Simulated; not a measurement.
# MoTe2 (Te2Mo-type): a single-point run

Aim: a sound single-point run of MoTe2 (Te2Mo-type). The structure is shown as the input types it.

Program: an electronic-structure code. Level of theory: Kohn-Sham DFT, with the functional, basis and potentials that each input names. These are calculated values, not measurements.

2 further runs of the same task are left out: 1 that didn't finish, 1 set aside as unsound or not needed. Runs told in other sessions of the task aren't counted.

**What is known from experiment.**

Refinement of the X-ray pair distribution function of a ground, Te-flux-grown powder at 300 K gives a = 3.5186 Å and c = 13.9631 Å [11]. The smallest, indirect gap was measured in three ways on crystals grown by chemical vapour transport: 0.83 ± 0.05 eV from the threshold voltages of ionic-liquid-gated flakes at 270 K, 0.88 ± 0.05 eV from the extrapolated optical absorption edge at room temperature, and 0.96 ± 0.02 eV from tunnelling band onsets at 77 K [3]. The errors stand for band tails, the unknown energy of the phonon involved and sample-to-sample scatter, respectively [3]. Cooling widens the gap, which may explain part of the higher tunnelling value. Ellipsometry on exfoliated multilayers places the A exciton at 1.062 eV [10]; this is a bound state, so it lies below the direct quasiparticle gap. At 1550 nm the refractive index is about 4.84 in-plane and 3.3 out-of-plane [10], the latter being harder to determine by this technique. Photoemission from bulk-like flakes at 30–40 K gives a valence-band splitting at K of 252 meV, larger than in the monolayer and bilayer [8]. The splitting contains both spin-orbit and interlayer coupling, so a scalar-relativistic calculation is no match for it. The hole mass fitted at K along Γ–K is 1.56 m₀, about 2.5 times the value calculated in the same paper [8]; it depends on the fit range and should be used with caution.

Room-temperature Raman spectra of commercial crystals show E₂g² at 26.9, E₁g at 119.6 (edge plane only), A₁g at 173.3 and E₂g¹ at 234.0 cm⁻¹ with 632.8 nm excitation [1]. With 488 nm excitation, A₁g is at 174.47 cm⁻¹ and the high-frequency in-plane mode, there labelled E₂g², at 235.80 cm⁻¹ [2]; the two sets thus differ by 1–2 cm⁻¹. Bands at 143.3, 183.4, 201.7 and 207.4 cm⁻¹ are assigned to second-order processes at M [1] and are not zone-centre frequencies. The silent bulk modes B₂g (40.3 cm⁻¹), E₂u (117.2 cm⁻¹) and B₁u (168.9 cm⁻¹) are derived from a force-constant fit to N-layer Raman data [4]. The infrared-active E₁u mode appears at 235 cm⁻¹ in absorption spectra taken under pressure [5]. Resistivity indicates metallization at 15 GPa [6]. Muon spin rotation finds a local field that saturates at 200 mT at low temperature, read as long-range magnetic order below about 40 K [11]. A later study concludes that the host has no intrinsic magnetic order and that the signal comes from a magnetic muonium state [7]; on that reading the field does not describe the undisturbed crystal. In a few-layer film on sapphire with Te:Mo = 1.91, the Mo 3d₅/₂ and 3d₃/₂ binding energies are 227.8 and 230.9 eV, and those of Te 3d₅/₂ and 3d₃/₂ are 572.4 and 582.8 eV [9]. The separation of the two 3d₅/₂ levels, 344.7 eV [9], does not depend on the energy reference and is the safer quantity to compare.

Sources

[1] "Polarization analysis of first- and second-order Raman scattering from MoTe$_2$ single crystal" (2016, arXiv:1612.06218)
[2] "MBE growth of 2H-MoTe2 and 1T'-MoTe2 on 3D substrates" (2017, arXiv:1705.00651)
[3] "Surface transport and band gap structure of exfoliated 2H-MoTe$_2$ crystals" (2014, arXiv:1407.1219)
[4] "Unified description of the optical phonon modes in $N$-layer MoTe$_2$" (2015, arXiv:1509.02823)
[5] "Broadband infrared study of pressure-tunable Fano resonance and metallization transition in 2H-MoTe2" (2022, doi:10.1038/s41598-022-22089-0)
[6] "Superconductivity in Weyl Semimetal Candidate MoTe2" (2015, arXiv:1508.03502)
[7] "Hydrogen-impurity induced unconventional magnetism in semiconducting molybdenum ditelluride" (2022, arXiv:2206.03051)
[8] "Direct Measurement of the Electronic Structure and band gap nature of atomic-layer-thick 2H-MoTe2" (2020, arXiv:2001.05894)
[9] "Structural and Electrical Properties of MoTe$_2$ and MoSe$_2$ Grown by Molecular Beam Epitaxy" (2016, arXiv:1603.02656)
[10] "Optical Constants of Several Multilayer Transition Metal Dichalcogenides Measured by Spectroscopic Ellipsometry in the 300–1700 nm Range: High Index, Anisotropy, and Hyperbolicity" (2022, doi:10.1021/acsphotonics.2c00433)
[11] "Magnetism in Semiconducting Molybdenum Dichalcogenides" (2017, arXiv:1711.05392)

The runs below aren't set against these values.

## Step 1: The system as given

Symmetry: P6_3/mmc, No. 194, hexagonal system. Conventional cell: a = 3.559 Å, b = 3.559 Å, c = 15.170 Å, α = 90.00°, β = 90.00°, γ = 120.00°. Te (site symmetry 3m) has 3 Mo at 2.74 Å in its first shell of neighbours. Mo (site symmetry -6m2) is surrounded by 6 Te at 2.74 Å.

As a file:

```
Te Mo
1.0
     3.55857    0.00000    0.00000
    -1.77928    3.08181    0.00000
     0.00000    0.00000   15.17006
Te Mo
4 2
Direct
  0.33333 0.66667 0.63078
  0.66667 0.33333 0.13078
  0.33333 0.66667 0.86922
  0.66667 0.33333 0.36922
  0.33333 0.66667 0.25000
  0.66667 0.33333 0.75000
```

## Step 2: The run

input.yaml reads:

```yaml
crystal:
  lattice:
    - [3.558566464708, 2.88675880234e-11, 0.0]
    - [-1.779283232379, 3.081808959478, 0.0]
    - [0.0, 0.0, 15.170057505]
  atoms:
    - { symbol: Te, position: [0.3333333333333, 0.6666666666667, 0.6307825715] }
    - { symbol: Te, position: [0.6666666666667, 0.3333333333333, 0.1307825715] }
    - { symbol: Te, position: [0.3333333333333, 0.6666666666667, 0.8692174285] }
    - { symbol: Te, position: [0.6666666666667, 0.3333333333333, 0.3692174285] }
    - { symbol: Mo, position: [0.3333333333333, 0.6666666666667, 0.25], spin: 2.0, spin_axis: [0.0, 0.0, 1.0] }
    - { symbol: Mo, position: [0.6666666666667, 0.3333333333333, 0.75], spin: 2.0, spin_axis: [0.0, 0.0, 1.0] }
basis:
  ecutwfc: 420
  ecutrho_ratio: 4
kpoints:
  mp_grid: { grid: [8, 8, 2] }
hamiltonian:
  xc: pbe
  hubbard: { sites: [{ species: Mo, l: d, u_eff: -5.0 }] }
scf:
  occupations: { method: gaussian, width: 0.05 }
  max_iter: 75
output:
  forces: true
  stress: true
magnetization:
  noncollinear: true
  spin_orbit: true
```

The run is started by

```bash
$ dft run input.yaml --threads 4 --pin off --max-ram 7168MiB --backend cpu --events-out ev --progress --plain --runs-dir out
```

What happens when this is run?

This run ends as converged, with warnings (seeded moment not kept, stress scf threshold loose). Its log warns: «output.stress: scf.convergence.dr2_threshold = 1e-7 eV (the SCF's general default) is looser than the 6e-10 eV advised for a printed stress (1e-10 eV for each atom of the ...»

In the input, hamiltonian.hubbard.sites is [{species: Mo, l: d, u_eff: -5.0}]. The U is negative: it rewards fractional occupations of the shell, where a positive U penalises them, and shifts its filled levels up and its empty ones down.

The test: delete hamiltonian.hubbard.sites.

Timing: of two timed runs behind this (inputs of 6 atoms), the shorter took 49 s of wall time and the longer 4.1 min, on 4 threads of Arm Neoverse V2. The machines were shared with other jobs. The program was a development build.
